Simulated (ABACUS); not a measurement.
## TaSe2: single point with PBE

Crystal: TaSe2.

```xyz
3
Lattice="3.5098 0.0000 0.0000 -1.7549 3.0396 0.0000 0.0000 0.0000 6.5996" Properties=species:S:1:pos:R:3 pbc="T T T"
Ta   -0.0434   -0.0292   -0.0185
Se   -0.0482    2.0624    1.6143
Se    1.7540    1.0177    4.9785
```

The cell is a database's computed one.

The cell isn't the ideal one: atoms moved at random, drawn with an rms of 0.05 Å.

```json
{
  "Program": "ABACUS 3.10.1",
  "Task": "single point",
  "Functional": "PBE",
  "Potentials or basis": "PseudoDojo NC SR 0.4.1 PBE standard",
  "Cutoff": "1184 eV",
  "Density cutoff": "4735 eV",
  "Basis": "plane waves",
  "k mesh": "9 × 9 × 4",
  "Occupations": "fermi-dirac, width 0.05 eV",
  "Spin": "no spin polarisation"
}
```

```
Pressure               : 2.1 GPa
Largest force          : 0.664 eV/Å
Band gap on the k mesh : none (metal or under the smearing width)
```

Forces on the atoms (eV/Å):
```
Ta   0.121  0.296  0.309
Se   0.104 -0.239  0.313
Se  -0.225 -0.057 -0.622
```

Stress tensor (GPa, compression positive):
```
 1.46 -0.48  1.18
-0.48  1.02 -0.67
 1.18 -0.67  3.80
```

Levels at points of the mesh, in eV from the Fermi level:
```tsv
k point	band 20	band 21	band 22	band 23	band 24	band 25	band 26	band 27
(0.00, 0.00, 0.00)	-1.34	-0.30	-0.29	-0.02	0.24	0.27	3.79	3.94
(0.00, 0.00, 0.50)	-3.09	-0.36	-0.35	0.17	0.25	0.73	4.01	4.17
```

It took 2.4 min on 4 MPI ranks on Intel(R) Xeon(R) 6975P-C (Granite Rapids) (shared host), peak memory 1 GiB a rank.

The run has no spin-orbit coupling, so splittings on Ta are missing.
